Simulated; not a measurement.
## From RbCl to RbBr

The calculation used DFT PBE, scalar-relativistic, plane waves, PAW. Settings: cutoff 420 eV, Γ-centred meshes spaced at most about 0.3 Å⁻¹ (2π included), Gaussian smearing. No spin polarisation.

Energies over the elements count from the elements' standard structures at the same level (Cl₂ as a molecule), with no fitted energy shifts. The references include crystalline Br.

RbCl in the rock salt type (Fm-3m (No. 225); COD) has a = 6.699 Å, 37.58 Å³/atom, shortest distance 3.35 Å (Rb–Cl), formation energy -1.986 eV/atom, a gap of 4.83 eV on its mesh:

```xyz
2
Lattice="0.0000 3.3495 3.3495 3.3495 0.0000 3.3495 3.3495 3.3495 0.0000" Properties=species:S:1:pos:R:3 pbc="T T T"
Rb    0.0000    0.0000    0.0000
Cl    3.3495    3.3495    3.3495
```

Question: Predict cell, gap and energy of RbBr in the same type.

Answer: RbBr (COD) has a = 7.017 Å, 43.19 Å³/atom, shortest distance 3.51 Å (Rb–Br), formation energy -1.770 eV/atom, a gap of 4.19 eV on its mesh. The volume per atom changes by +14.9 % and the formation energy by +0.216 eV/atom (from unrounded values). The gap narrows by 0.64 eV. The covalent radius goes from 1.02 Å (Cl) to 1.20 Å (Br), a change of +0.18 Å, and the nearest contact of that site goes from 3.35 Å (Cl–Rb) to 3.51 Å (Br–Rb); the electronegativity goes from 3.16 to 2.96.

```cif
data_structure
_symmetry_space_group_name_H-M 'P 1'
_symmetry_Int_Tables_number 1
_cell_length_a 4.9620
_cell_length_b 4.9620
_cell_length_c 4.9620
_cell_angle_alpha 60.000
_cell_angle_beta 60.000
_cell_angle_gamma 60.000
_cell_volume 86.39
loop_
_atom_site_label
_atom_site_type_symbol
_atom_site_fract_x
_atom_site_fract_y
_atom_site_fract_z
_atom_site_occupancy
Rb1 Rb 0.00000 0.00000 0.00000 1
Br1 Br 0.50000 0.50000 0.50000 1
```

Kohn–Sham gaps at this level usually fall short of measured ones. The reference form of Br is held partly by dispersion forces, which this level lacks. A negative formation energy doesn't yet make a cell stable against other compositions.
